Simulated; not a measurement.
## Structures of YC2: which is lowest?

Plane-wave DFT with scalar-relativistic PAW potentials, cutoff 420 eV, Γ-centred meshes chosen by cell and gap, Gaussian smearing with energies taken to zero width. Every cell was relaxed (cell and atoms) in a run of its own, within the symmetry of its start. Functional: PBE.

Relaxed structures (starts from databases or built by putting these elements on another compound's sites):
A. I4/mmm, 3 atoms in the computed cell, a = 3.677 Å, c = 6.194 Å; sites (symmetry × multiplicity) Y 4/mmm × 2, C 4mm × 4; start: database
B. Immm, 3 atoms in the computed cell, a = 3.715 Å, b = 4.702 Å, c = 5.022 Å; sites (symmetry × multiplicity) Y mmm × 2, C m2m × 4; start: built
C. P4_2/mnm, 6 atoms in the computed cell, a = 4.286 Å, c = 5.019 Å; sites (symmetry × multiplicity) Y m.mm × 2, C m.2m × 4; start: built

Q: Rank them by energy. Could pressure change the order?

A:
```tsv
structure	group	E − E(lowest) (meV/atom)	V (Å³/atom)	gap on mesh (eV)
A	I4/mmm	0.0	13.96	0.00
B	Immm	81	14.62	0.00
C	P4_2/mnm	126	15.37	0.00
```

A is lowest, 81 meV/atom under B. The lowest is also the densest of these, so pressure wouldn't bring one of the others in at first order. Other structures may lie lower than all of these, and vibrations aren't counted.

Time and hardware: 3 timed runs behind this (PBE cell relaxation; inputs of 3 to 6 atoms) took 28 to 98 s of wall time each, on one thread of Arm Neoverse V2 or Intel Xeon 6975P-C (Granite Rapids). Launch command: `dft run input.yaml --threads 1 --pin off --max-ram 2560MiB --backend cpu --events-out ev --progress --plain --runs-dir out`. The hosts were shared, and the program was a development build.
